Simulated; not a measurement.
# MnO (P6_3mc) in the unnamed code: a series of runs

One crystal, MnO, is run at these levels: PBEsol; tasks: single point.

Program: the unnamed code. These are calculated values, not measurements. Logs are shortened: lines on timing, memory, paths and dates and some standing lists are left out, and cuts for length are marked.

### 1 The structure

The structure is hexagonal, space group P6_3mc (No. 186). The conventional cell has a = 3.372 Å, b = 3.372 Å, c = 5.386 Å, α = 90.00°, β = 90.00°, γ = 120.00°. Mn (site symmetry 3m) has 4 O at 1.96 to 2.08 Å as nearest neighbours. Around O (site symmetry 3m) lie 4 Mn at 1.96 to 2.08 Å.

Measurements of this composition are mostly on another form, of space group No. 225.

### 2 Single point, PBEsol, collinear spin, ferromagnetic start

input.yaml reads:

```yaml
crystal:
  lattice:
    - [3.3717, 0.0, 0.0]
    - [-1.68585, 2.9199778539, 0.0]
    - [0.0, 0.0, 5.3855]
  atoms:
    - { symbol: Mn, position: [0.6666666667, 0.3333333333, 0.51096], spin: 4.0 }
    - { symbol: Mn, position: [0.3333333333, 0.6666666667, 0.01096], spin: 4.0 }
    - { symbol: O, position: [0.6666666667, 0.3333333333, 0.87547] }
    - { symbol: O, position: [0.3333333333, 0.6666666667, 0.37547] }
hamiltonian:
  xc: pbesol
  pseudopotentials: { kind: paw }
magnetization:
  spin_polarized: true
kpoints:
  mp_grid: { grid: [9, 9, 5] }
scf:
  occupations: { method: fermi_dirac, width: 0.05 }
output:
  forces: true
  stress: true
  eigenvalues: true
```

Potentials or basis: unnamed-code PAW.

Run with:

```
$ dft run input.yaml --threads 2 --pin off --max-ram 5632MiB --backend cpu --events-out ev --progress --plain --runs-dir out
```

Output:

```text
Warning: RAYON_NUM_THREADS=2 ignored (pool sized by the plan → 2); use --threads N
Engine: dft, x86_64-unknown-linux-gnu
Pseudopotentials: kind: paw
Pseudopotential: Mn, paw, valence charge 15, recommended cutoff 420 eV (normal), Mn.paw
Pseudopotential: O, paw, valence charge 6, recommended cutoff 420 eV (normal), O.paw
Functional definition: PBEsol
  exchange = pbesol_x
  correlation = pbesol_c
Crystal: 4 atoms, lattice volume = 53.022 Å³
Basis set: ecut = 420 eV, 1085 PW (Γ), exchange–correlation on 48×48×72 points (8 copies of the dense FFT grid, shifted against one another)
Bands: 30, of which v1, the nominal top of the filled ones, is band 21 counted from 1 (20 counted from 0)
Symmetry: 12 space group operations
Space group: P63mc (ITA 186), of the structure as read, at distance tolerance 3.8e-5 Å
Magnetic group: BNS 186.203 (UNI 1433), of the structure as read, at distance tolerance 3.8e-5 Å
k-points: 36 of 405 (time reversal used)
Non-local potential: Mn, projectors of the file, l = 0: 3, l = 1: 2, l = 2: 3, l = 3: 1
Non-local potential: O, projectors of the file, l = 0: 2, l = 1: 2, l = 2: 1
PAW form: soft (Blöchl's): semilocal exchange-correlation on the pseudo side does not see the compensation charge
PAW frozen core: Mn, regenerated for the run's functional, and the local potential with it (the file was generated under x = pbe(κ = 0.804, μ = 0.2195149727645171), c = pbe(β = 0.06672455060314922))
PAW frozen core: O, regenerated for the run's functional, and the local potential with it (the file was generated under x = pbe(κ = 0.804, μ = 0.2195149727645171), c = pbe(β = 0.06672455060314922))
PAW one-centre angular grid: Mn, 590 points (default); XC on 64 Gauss nodes
PAW one-centre angular grid: O, 110 points (default); XC on 64 Gauss nodes
Initial density: superposition of atomic densities (chi_scale 0.1, normalization cell, long waves kept (reshape's long-wave potential 0.00 eV rms))
Starting moments: Σ|m| = 8 μB on 2 of 4 sites
Initial wavefunctions: pseudopotential atomic-orbital guess
Functional: x = pbesol(κ = 0.804, μ = 0.12345679012345678), c = pbesol(β = 0.046)
SCF iter   1: F=—  HF=-8859.127130 eV  |F-HF|=—  |Δ(HF+E_count)|=         —  Δρ=1.35e-1 (↑1.35e-1 ↓5.45e-2)  dr2=9.79e0  dr2_m=2.45e0  M=9.734 μB ∫|m|=9.734 μB  β_m=0.30  ethr=3.10e-3  ⟨swp⟩=4.9  Hψ=7409  notcnv=0
Mixer restart at iter 1: flushing history
preconditioner: auto → Kerker (q_TF=auto, 2.624 Å⁻¹)  [metal: Δε(μ)=0.016 eV  Ē_g=9.598 eV  σ=0.050 eV  W_gap=0.08  n_scr=22 (ndim 8)  ℏωp=26.0 eV  f_vac=0.000  D(μ)=2.27/eV (n_scr^D=22)]
spin=Collinear: Kerker preconditioning applied to the charge; magnetization (m = ρ↑ − ρ↓) channel mixes plain (no charge-response kernel on spin).
SCF iter   2: F=—  HF=-8858.573505 eV  |F-HF|=—  |Δ(HF+E_count)|=   5.54e-1  Δρ=7.80e-2 (↑7.80e-2 ↓3.22e-2)  dr2=2.47e0  dr2_m=1.18e0  M=9.950 μB ∫|m|=9.950 μB  β_m=0.46  ethr=3.10e-3  ⟨swp⟩=3.1  Hψ=5066  notcnv=0  defer=110
SCF iter   3: F=—  HF=-8858.510799 eV  |F-HF|=—  |Δ(HF+E_count)|=   6.27e-2  Δρ=1.74e-2 (↑1.74e-2 ↓1.35e-2)  dr2=3.71e-1  dr2_m=5.24e-2  M=9.968 μB ∫|m|=9.968 μB  β_m=0.55  ethr=3.10e-3  ⟨swp⟩=2.9  Hψ=4032  notcnv=0  defer=110
SCF iter   4: F=—  HF=-8858.467959 eV  |F-HF|=—  |Δ(HF+E_count)|=   4.28e-2  Δρ=6.41e-3 (↑6.41e-3 ↓5.86e-3)  dr2=7.46e-2  dr2_m=3.24e-3  M=9.983 μB ∫|m|=9.983 μB  β_m=0.77  ethr=8.84e-4  ⟨swp⟩=2.1  Hψ=3136  notcnv=0  defer=110
SCF iter   5: F=—  HF=-8858.472834 eV  |F-HF|=—  |Δ(HF+E_count)|=         —  Δρ=4.28e-3 (↑4.28e-3 ↓2.12e-3)  dr2=1.19e-2  dr2_m=1.30e-3  M=9.986 μB ∫|m|=9.986 μB  β_m=0.77  ethr=1.78e-4  ⟨swp⟩=2.1  Hψ=3551  notcnv=0  defer=110
Mixer restart at iter 5: flushing history
SCF iter   6: F=—  HF=-8858.475047 eV  |F-HF|=—  |Δ(HF+E_count)|=   2.21e-3  Δρ=1.64e-3 (↑1.64e-3 ↓9.27e-4)  dr2=2.82e-3  dr2_m=2.29e-4  M=9.989 μB ∫|m|=9.989 μB  β_m=0.73  ethr=2.83e-5  ⟨swp⟩=2.0  Hψ=4097  notcnv=0  defer=110
SCF iter   7: F=—  HF=-8858.475340 eV  |F-HF|=—  |Δ(HF+E_count)|=   2.93e-4  Δρ=8.38e-4 (↑8.38e-4 ↓6.31e-4)  dr2=9.75e-4  dr2_m=4.08e-5  M=9.988 μB ∫|m|=9.988 μB  β_m=0.87  ethr=6.71e-6  ⟨swp⟩=2.3  Hψ=3958  notcnv=0  defer=110
SCF iter   8: F=—  HF=-8858.475958 eV  |F-HF|=—  |Δ(HF+E_count)|=   6.17e-4  Δρ=2.77e-4 (↑2.77e-4 ↓2.77e-4)  dr2=2.05e-4  dr2_m=3.62e-6  M=9.988 μB ∫|m|=9.988 μB  β_m=0.93  ethr=2.32e-6  ⟨swp⟩=1.5  Hψ=2289  notcnv=0  defer=110
SCF iter   9: F=—  HF=-8858.476118 eV  |F-HF|=—  |Δ(HF+E_count)|=   1.61e-4  Δρ=1.53e-4 (↑1.53e-4 ↓9.07e-5)  dr2=1.96e-5  dr2_m=1.34e-6  M=9.988 μB ∫|m|=9.988 μB  β_m=0.97  ethr=4.88e-7  ⟨swp⟩=2.1  Hψ=2839  notcnv=0  defer=110
SCF iter  10: F=—  HF=-8858.476170 eV  |F-HF|=—  |Δ(HF+E_count)|=   5.11e-5  Δρ=2.17e-5 (↑1.43e-5 ↓2.17e-5)  dr2=7.72e-7  dr2_m=2.91e-8  M=9.988 μB ∫|m|=9.988 μB  β_m=0.98  ethr=4.68e-8  ⟨swp⟩=2.2  Hψ=3211  notcnv=0  defer=110
SCF iter  11: F=—  HF=-8858.476170 eV  |F-HF|=—  |Δ(HF+E_count)|=   3.80e-7  Δρ=8.48e-6 (↑8.48e-6 ↓6.67e-6)  dr2=6.45e-8  dr2_m=3.97e-9  M=9.988 μB ∫|m|=9.988 μB  β_m=0.96  ethr=1.84e-9  ⟨swp⟩=2.0  Hψ=3048  notcnv=0  defer=110
SCF iter  12: F=-8858.476170 eV  HF=-8858.476170 eV  |F-HF|=2.94e-9  |Δ(HF+E_count)|=   3.48e-8  Δρ=2.28e-6 (↑2.09e-6 ↓2.28e-6)  dr2=6.71e-9  dr2_m=7.41e-10  M=9.988 μB ∫|m|=9.988 μB  ethr=1.54e-10  ⟨swp⟩=4.8  Hψ=8147  notcnv=0
SCF 1 converged in 12 iterations: F = -8858.476170 eV  dr2 = 6.71e-9
WARN: an SCF from antiferromagnetic starting moments (-4.41, 4.41, 0.00, 0.00 Bohr magnetons, atom by atom) was not made, by what the run has read of turns of its moments that order reads lower: the deck asks for what bars it, or types moments that do (magnetization.spin_polarized, in the input reference, names some of the keys), or the run goes by scf.lower_state_search: light, the default, which as a rule tries one only behind a close that has lost an order of both signs, or on which an open d or half-filled 4f shell of a PAW file has lost a moment that was set nearer to Hund's than to what is left; or, under a Hubbard U, one that names an f shell that the input leaves bare beside given moments, or a larger moment for a shell of low spin that is given one. standard, with a start from the atoms, tries one behind each close (in a relaxation, ahead of its steps or at their end). To set out from that order, type those moments (crystal.atoms[].spin; where shells were raised to Hund's moment, beside crystal.symmetry.detect: false) under scf.lower_state_search: light. The bands of the close that named these starting moments, or of the one ahead of a search that led to it (under cold or Methfessel-Paxton smearing those of the Gaussian ahead of it) read a cost of -724.03 meV for the turn to them, carried on from a small turn (-724.03 by the pairs of d shells alone)
SCF converged after 12 iterations
Magnetization: 9.9882 μB (25.9941 up, 16.0059 down)
Absolute magnetization: 9.9882 μB (∫|ρ↑−ρ↓|, with the PAW one-centre terms)
Spin contamination: 0.0126 ħ² per cell (⟨S²⟩ above its minimum at these occupations)
Per-site moments (μB) at R_I (Å): [(3.8239759425495286, 0.8097657995624999), (3.8239759425495308, 0.8097657995625), (0.222492763221469, 0.8097657995624999), (0.22249276322146994, 0.8097657995625)]
Free energy (F): -8858.476170 eV
Harris-Foulkes:  -8858.476170 eV  (|F-HF|=2.94e-9)
Internal energy: -8858.472814 eV  (E = F + TS)
E sigma→0 (E₀):  -8858.474492 eV
Entropy (-TS):   -0.003356 eV (-0.839 meV/atom)
Fermi energy:    10.625053 eV
--- Per-component energies (eV) ---
  E_band       = -615.920724
  E_kinetic    = 945.764047
  E_local      = -5216.909108  (includes V_loc(G=0)·N_el)
  E_nonlocal   = 606.333865
  E_hartree    = 2101.120935
  E_xc         = -364.563537
  E_vxc        = -468.056771  (∫ρ·V_xc dr)
  E_paw        = -2858.459664  (= ΣΔE_a)
  E_vpaw       = -685.300149  (= ΣTr[D̂ρ^β])
  E_aug_tail   = 0.004804  (compensation charges beyond the density's cutoff)
  E_ewald      = -4072.174031
  E_core_change = 0.409876  (= ΣΔE_core)
  E_smearing   = -0.003356  (= −TS)
  E_closure    = 0.000000  (closes the sum)
  Σ components = -8858.476170   (vs F -8858.476170, Δ=0.00e0)
--- Forces (eV/Å), atoms counted from 1 ---
  atom   1  Mn     0.00000000     0.00000000    -0.59086994
  atom   2  Mn     0.00000000    -0.00000000    -0.59086994
  atom   3  O      0.00000000    -0.00000000     0.59087304
  atom   4  O      0.00000000     0.00000000     0.59087304
  max |Σ_I F_I| component: 6.21e-6 eV/Å
--- Stress (GPa, compression-positive) ---
       -1.626865      -0.000000       0.000000
        0.000000      -1.626865      -0.000000
        0.000000      -0.000000       5.626323
  P = ⅓ Tr σ = 0.7909 GPa (7.909 kbar)
--- Band table (eV; the first three rows and the last of 72) ---
  k-point 0 ↑: bands = ["-70.9182", "-70.9150", "-39.8130", "-39.8084", "-39.8084", "-39.8022", "-39.8022", "-39.7743", "-9.4007", "-8.8628", "3.3733", "4.1360", "4.3197", "4.3197", "4.6694", "4.6694", "7.4392", "7.4392", "7.9360", "7.9918", "7.9918", "8.9907", "9.5527", "9.5527", "10.6259", "10.6259", "10.6813", "14.1735", "16.0989", "21.9687"]
  k-point 1 ↑: bands = ["-70.9179", "-70.9153", "-39.8093", "-39.8078", "-39.8078", "-39.8028", "-39.8028", "-39.7780", "-9.3486", "-8.9130", "3.3460", "3.9504", "4.3407", "4.3407", "4.6218", "4.6218", "7.5086", "7.5086", "7.9674", "7.9674", "8.2248", "9.2177", "9.6410", "9.6410", "10.5186", "10.5186", "10.7428", "13.4756", "16.8069", "21.5159"]
  k-point 2 ↑: bands = ["-70.9171", "-70.9161", "-39.8063", "-39.8063", "-39.8044", "-39.8044", "-39.7996", "-39.7877", "-9.2126", "-9.0460", "3.3790", "3.6035", "4.4067", "4.4067", "4.5127", "4.5127", "7.6797", "7.6797", "7.8615", "7.8615", "8.8497", "9.3207", "9.8968", "9.8968", "10.2374", "10.2374", "11.2463", "12.3037", "18.1043", "19.7068"]
  k-point 35 ↓: bands = ["-66.1547", "-66.1547", "-35.1573", "-35.1573", "-35.1450", "-35.1409", "-35.1217", "-35.1217", "-8.3177", "-8.3177", "4.6287", "4.6287", "4.9332", "4.9957", "5.9613", "5.9613", "11.0694", "11.2671", "11.9497", "11.9497", "12.5140", "12.5510", "12.8025", "12.8025", "13.1912", "13.1912", "17.8025", "17.9565", "18.2198", "18.2198"]
```

Wall time 21 s (2 threads of AMD EPYC, shared host); peak memory 0.48 GiB.

What came out:

| Property | Result |
| --- | --- |
| Free energy | -8858.4762 eV |
| Pressure | 0.8 GPa |
| Largest force | 0.591 eV/Å |
| Band gap on the k mesh | none (metal or under the smearing width) |
| Net moment | 9.99 μB per cell |
| Absolute moment | 9.99 μB per cell |
| Site moments | Mn +3.82; O +0.22 μB |

Forces on the atoms (eV/Å):
```
Mn   0.000  0.000 -0.591
Mn   0.000  0.000 -0.591
O    0.000  0.000  0.591
O    0.000  0.000  0.591
```

Stress tensor (GPa, compression positive):
```
-1.63  0.00  0.00
 0.00 -1.63  0.00
 0.00  0.00  5.63
```

Caveat: the magnetic or orbital state may not be the lowest; the pressure holds a Pulay correction of +0.5 GPa for the finite cutoff; semilocal functionals often make such compounds metallic where correlation or magnetic order opens a gap, which also shifts bond lengths; only a ferromagnetic start was run, and an antiferromagnetic order may lie lower in energy; the PAW data sets come from PBE, with cores solved anew for the run's functional, which leaves a small shift of forces and pressure.

### 3 Single point, PBEsol, collinear spin, ferromagnetic start

Changes to input.yaml since step 2:

```diff
@@ -12,3 +12,3 @@
   xc: pbesol
-  pseudopotentials: { kind: paw }
+  pseudopotentials: { kind: paw, source: jth, xc_functional: pbe }
 magnetization:
@@ -23 +23,5 @@
   eigenvalues: true
+  write_density: true
+  write_potential: true
+  elf: true
+  volumetric_format: npy
```

Potentials or basis: JTH PAW.

Run with:

```
$ dft run input.yaml --threads 2 --pin off --max-ram 5632MiB --backend cpu --events-out ev --progress --plain --runs-dir out
```

Output:

```text
Warning: the checks of this Mn dataset prove no rule for summing its radial tables, as where they were carried onto another mesh than they were made on, and Gregory's rule is taken, under which a leading mesh point left out moves its sums only by what lay on the interval it spanned. That does not make them correct, and they differ from Quantum ESPRESSO's on this file; a re-export a fraction of a mesh step off can move them. hamiltonian.pseudopotentials.radial_quadrature: simpson_from_first_knot sums it by `pw.x`'s rule; on a PAW file no value gives `pw.x`'s numbers. What more to know: hamiltonian.pseudopotentials.radial_quadrature, in the input reference
Warning: the checks of this O dataset prove no rule for summing its radial tables, as where they were carried onto another mesh than they were made on, and Gregory's rule is taken, under which a leading mesh point left out moves its sums only by what lay on the interval it spanned. That does not make them correct, and they differ from Quantum ESPRESSO's on this file; a re-export a fraction of a mesh step off can move them. hamiltonian.pseudopotentials.radial_quadrature: simpson_from_first_knot sums it by `pw.x`'s rule; on a PAW file no value gives `pw.x`'s numbers. What more to know: hamiltonian.pseudopotentials.radial_quadrature, in the input reference
Warning: RAYON_NUM_THREADS=2 ignored (pool sized by the plan → 2); use --threads N
[... 2 set-up lines as earlier in the session ...]
Pseudopotential: Mn, paw, valence charge 15, recommended cutoff 1290 eV (normal), Mn.paw
Pseudopotential: O, paw, valence charge 6, recommended cutoff 1380 eV (normal), O.paw
[... 3 set-up lines as earlier in the session ...]
Crystal: 4 atoms, lattice volume = 53.022 Å³
Basis set: ecut = 1380 eV, 6135 PW (Γ), exchange–correlation on 90×90×144 points (8 copies of the dense FFT grid, shifted against one another)
Bands: 30, of which v1, the nominal top of the filled ones, is band 21 counted from 1 (20 counted from 0)
[... 2 set-up lines as earlier in the session ...]
Magnetic group: BNS 186.203 (UNI 1433), of the structure as read, at distance tolerance 3.8e-5 Å
k-points: 36 of 405 (time reversal used)
Non-local potential: Mn, projectors of the file, l = 0: 2, l = 1: 2, l = 2: 2
Non-local potential: O, projectors of the file, l = 0: 2, l = 1: 2
[... 4 set-up lines as earlier in the session ...]
[... 28 lines left out ...]
Per-site moments (μB) at R_I (Å): [(3.8166728104178285, 0.8097657995624999), (3.816672810417826, 0.8097657995625), (0.22248308071950026, 0.8097657995624999), (0.22248308071950168, 0.8097657995625)]
Free energy (F): -8857.638960 eV
Harris-Foulkes:  -8857.638960 eV  (|F-HF|=1.13e-9)
Internal energy: -8857.635527 eV  (E = F + TS)
E sigma→0 (E₀):  -8857.637243 eV
Entropy (-TS):   -0.003433 eV (-0.858 meV/atom)
Fermi energy:    11.194604 eV
--- Per-component energies (eV) ---
  E_band       = -592.244390
  E_kinetic    = 1095.544578
  E_local      = -4633.665350  (includes V_loc(G=0)·N_el)
  E_nonlocal   = -150.936030
  E_hartree    = 1765.875144
  E_xc         = -355.981184
  E_vxc        = -465.197310  (∫ρ·V_xc dr)
  E_paw        = -2506.708694  (= ΣΔE_a)
  E_vpaw       = 30.259318  (= ΣTr[D̂ρ^β])
  E_aug_tail   = -0.000033  (compensation charges beyond the density's cutoff)
  E_ewald      = -4072.174031
  E_core_change = 0.410073  (= ΣΔE_core)
  E_smearing   = -0.003433  (= −TS)
  E_closure    = 0.000000  (closes the sum)
  Σ components = -8857.638960   (vs F -8857.638960, Δ=0.00e0)
--- Forces (eV/Å), atoms counted from 1 ---
  atom   1  Mn    -0.00000000     0.00000000    -0.60664761
  atom   2  Mn    -0.00000000    -0.00000000    -0.60664761
  atom   3  O     -0.00000000    -0.00000000     0.60663828
  atom   4  O     -0.00000000     0.00000000     0.60663828
  max |Σ_I F_I| component: 1.87e-5 eV/Å
--- Stress (GPa, compression-positive) ---
       -1.247722       0.000000       0.000000
        0.000000      -1.247722      -0.000000
        0.000000      -0.000000       6.217613
  P = ⅓ Tr σ = 1.2407 GPa (12.407 kbar)
--- Band table (eV; the first three rows and the last of 72) ---
  k-point 0 ↑: bands = ["-70.3627", "-70.3596", "-39.2549", "-39.2528", "-39.2528", "-39.2467", "-39.2467", "-39.2166", "-8.8341", "-8.2920", "3.9401", "4.7096", "4.8929", "4.8929", "5.2413", "5.2413", "8.0068", "8.0068", "8.5050", "8.5611", "8.5611", "9.5608", "10.1211", "10.1211", "11.1969", "11.1969", "11.2528", "14.7398", "16.6763", "22.5345"]
  k-point 1 ↑: bands = ["-70.3624", "-70.3599", "-39.2522", "-39.2522", "-39.2512", "-39.2473", "-39.2473", "-39.2203", "-8.7817", "-8.3427", "3.9135", "4.5236", "4.9137", "4.9137", "5.1933", "5.1933", "8.0764", "8.0764", "8.5364", "8.5364", "8.7938", "9.7880", "10.2092", "10.2092", "11.0892", "11.0892", "11.3140", "14.0447", "17.3798", "22.0916"]
  k-point 2 ↑: bands = ["-70.3616", "-70.3607", "-39.2507", "-39.2507", "-39.2488", "-39.2488", "-39.2417", "-39.2299", "-8.6448", "-8.4769", "3.9485", "4.1753", "4.9793", "4.9793", "5.0847", "5.0847", "8.2479", "8.2479", "8.4302", "8.4302", "9.4189", "9.8909", "10.4657", "10.4657", "10.8072", "10.8072", "11.8171", "12.8741", "18.6741", "20.2769"]
  k-point 35 ↓: bands = ["-65.6023", "-65.6023", "-34.6059", "-34.6059", "-34.5939", "-34.5898", "-34.5690", "-34.5690", "-7.7469", "-7.7469", "5.1982", "5.1982", "5.5030", "5.5664", "6.5318", "6.5318", "11.6341", "11.8322", "12.5149", "12.5149", "13.0799", "13.1178", "13.3699", "13.3699", "13.7598", "13.7598", "18.3746", "18.5271", "18.7907", "18.7907"]
```

rho_z.tsv:

```text
# z_ang	rho[e/angstrom^3]	rho_spin[e/angstrom^3]
# format = dft-planar-average/11
# lattice	3.371700000	0.000000000	0.000000000
# lattice	-1.685850000	2.919977854	0.000000000
# lattice	0.000000000	0.000000000	5.385500000
# sites	4
# site	25	1.685850000	0.973325951	2.751775080
# site	25	0.000000000	1.946651903	0.059025080
# site	8	1.685850000	0.973325951	4.714843685
# site	8	0.000000000	1.946651903	2.022093685
0.000000	1.649986e0	4.761714e-1
0.074799	1.628507e0	4.820696e-1
0.149597	1.562415e0	4.719645e-1
0.224396	1.451836e0	4.470501e-1
0.299194	1.300892e0	4.097392e-1
0.373993	1.118357e0	3.629962e-1
[... 64 lines left out ...]
5.235903	1.573938e0	4.199558e-1
5.310701	1.629616e0	4.547072e-1
```

Wall time 2.2 min (2 threads of AMD EPYC, shared host); peak memory 0.88 GiB.

What came out:

```yaml
Free_energy: -8857.6390 eV
Pressure: 1.2 GPa
Largest_force: 0.607 eV/Å
Band_gap_on_the_k_mesh: none (metal or under the smearing width)
Net_moment: 9.99 μB per cell
Absolute_moment: 9.99 μB per cell
Site_moments: Mn +3.82; O +0.22 μB
```

Forces on the atoms (eV/Å):
```
Mn   0.000  0.000 -0.607
Mn   0.000  0.000 -0.607
O    0.000  0.000  0.607
O    0.000  0.000  0.607
```

Stress tensor (GPa, compression positive):
```
-1.25  0.00  0.00
 0.00 -1.25  0.00
 0.00  0.00  6.22
```

Caveat: the magnetic or orbital state may not be the lowest; semilocal functionals often make such compounds metallic where correlation or magnetic order opens a gap, which also shifts bond lengths; only a ferromagnetic start was run, and an antiferromagnetic order may lie lower in energy.

(Part 1 of 2 ends here.)
